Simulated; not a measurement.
Calculated with an electronic-structure code: Na₂Se, settings compared

The command:

```bash
dft run input.yaml --threads 1 --pin off --max-ram 2560MiB --backend cpu --events-out ev --progress --plain --runs-dir out
```

Input:

```yaml
crystal:
  lattice:
    - [0.0, 3.381092, 3.381092]
    - [3.381092, 0.0, 3.381092]
    - [3.381092, 3.381092, 0.0]
  atoms:
    - { symbol: Se, position: [0.0, 0.0, 0.0] }
    - { symbol: Na, position: [0.25, 0.25, 0.25] }
    - { symbol: Na, position: [0.75, 0.75, 0.75] }
  symmetry: { tolerance: 0.0003 }
kpoints:
  mp_grid: { grid: [5, 5, 5], shift: [0, 0, 0] }
magnetization:
  spin_polarized: false
scf:
  occupations: { method: fermi_dirac }
hamiltonian:
  pseudopotentials: { kind: paw }
  xc: lda
basis:
  ecutwfc: 420
output:
  forces: true
  stress: true
  eigenvalues: true
```

Origin of the cell: a database entry, scaled a little.

The smearing width isn't typed, so it takes its default of 0.1 eV.

Output of this run (shortened):

```
Pseudopotentials: kind: paw
Pseudopotential: Se, paw, valence charge 16, recommended cutoff 420 eV (normal), Se.paw
Pseudopotential: Na, paw, valence charge 9, recommended cutoff 420 eV (normal), Na.paw
Functional definition: SPW92
  exchange = slater_x
  correlation = pw_c
Crystal: 3 atoms, lattice volume = 77.304 Å³
Basis set: ecut = 420 eV, 1459 PW (Γ)
Bands: 21, of which v1, the nominal top of the filled ones, is band 17 counted from 1 (16 counted from 0)
Symmetry: 48 space group operations
Space group: Fm-3m (ITA 225), of the structure as read, at distance tolerance 1.3e-3 Å
k-points: 10 of 125
[… 4 lines left out …]
Initial density: superposition of atomic densities (neutral atoms: chi_scale 0, normalization atom), corrected by the library's trained network
Functional: x = slater, c = lda
SCF iter   1: F=—  HF=-8319.696985 eV  Δρ=6.42e-3  dr2=1.63e-2
SCF iter   2: F=—  HF=-8319.685432 eV  Δρ=1.75e-3  dr2=1.88e-3
SCF iter   3: F=—  HF=-8319.685012 eV  Δρ=6.95e-4  dr2=2.41e-4
SCF iter   4: F=—  HF=-8319.684947 eV  Δρ=1.74e-4  dr2=3.53e-5
SCF iter   5: F=—  HF=-8319.684936 eV  Δρ=4.05e-5  dr2=2.15e-6
SCF iter   6: F=-8319.684935 eV  HF=-8319.684936 eV  Δρ=6.48e-6  dr2=5.11e-8
SCF 1 converged in 6 iterations: F = -8319.684935 eV  dr2 = 5.11e-8
SCF converged after 6 iterations
Free energy (F): -8319.684935 eV
Harris-Foulkes:  -8319.684936 eV  (|F-HF|=2.76e-8)
Internal energy: -8319.684921 eV  (E = F + TS)
E sigma→0 (E₀):  -8319.684928 eV
Entropy (-TS):   -0.000014 eV (-0.005 meV/atom)
Fermi energy:    3.667926 eV
--- Per-component energies (eV) ---
  E_band       = -861.705296
  E_kinetic    = 361.960162
  E_local      = -5419.709476  (includes V_loc(G=0)·N_el)
  E_nonlocal   = -356.344154
  E_hartree    = 2308.926068
  E_xc         = -180.789863
  E_vxc        = -198.977085  (∫ρ·V_xc dr)
  E_paw        = -2315.950998  (= ΣΔE_a)
  E_vpaw       = 133.503470  (= ΣTr[D̂ρ^β])
  E_aug_tail   = -0.000622  (compensation charges beyond the density's cutoff)
  E_ewald      = -2720.275181
  E_core_change = 2.499142  (= ΣΔE_core)
  E_smearing   = -0.000014  (= −TS)
  Σ components = -8319.684935   (vs F -8319.684935, Δ=0.00e0)
--- Forces (eV/Å), atoms counted from 1 ---
  atom   1  Se    -0.000000     0.000000    -0.000000
  atom   2  Na     0.000000     0.000000     0.000000
  atom   3  Na     0.000000     0.000000    -0.000000
  max |Σ_I F_I| component: 1.85e-17 eV/Å
--- Stress (GPa, compression-positive) ---
       -1.347269       0.000000       0.000000
        0.000000      -1.347269       0.000000
        0.000000      -0.000000      -1.347269
  P = ⅓ Tr σ = -1.3473 GPa (-13.473 kbar)
```

The same input was run again with these changes:

1. `kpoints.mp_grid.grid` [5, 5, 5] → [2, 2, 2]; `scf.occupations.width` default → 0.2
2. `basis.ecutrho_ratio` default → 12
3. `basis.ecutrho_ratio` default → 9; `accuracy` default → low; `basis.xc_grid` default → 3
4. `hamiltonian.xc` lda → pbe

```tsv
run	end	SCF iterations	P (GPa)	max force component (eV/Å)	moment (μB)	ΔE(σ→0) (meV/atom)
base	converged	6	-1.35	0.000	–	0
1	converged	6	-0.35	0.000	–	143.11
2	converged	6	-1.35	0.000	–	0.01
3	converged	6	-1.35	0.000	–	0.01
4	converged	6	0.99	0.000	–	–
```

Energies are compared only where functional, datasets, charge and starting cell are the same.

Not properties of the system: run 1 (too coarse or loose: `kpoints.mp_grid.grid` = [2, 2, 2], `scf.occupations.width` = 0.2).

Run 1: the k mesh is coarse if the cell is a metal; wide smearing.

The base run took 1 s on 1 thread of Arm Neoverse V2, with other jobs on the host, peak memory 0.28 GiB, from the program's own first density.
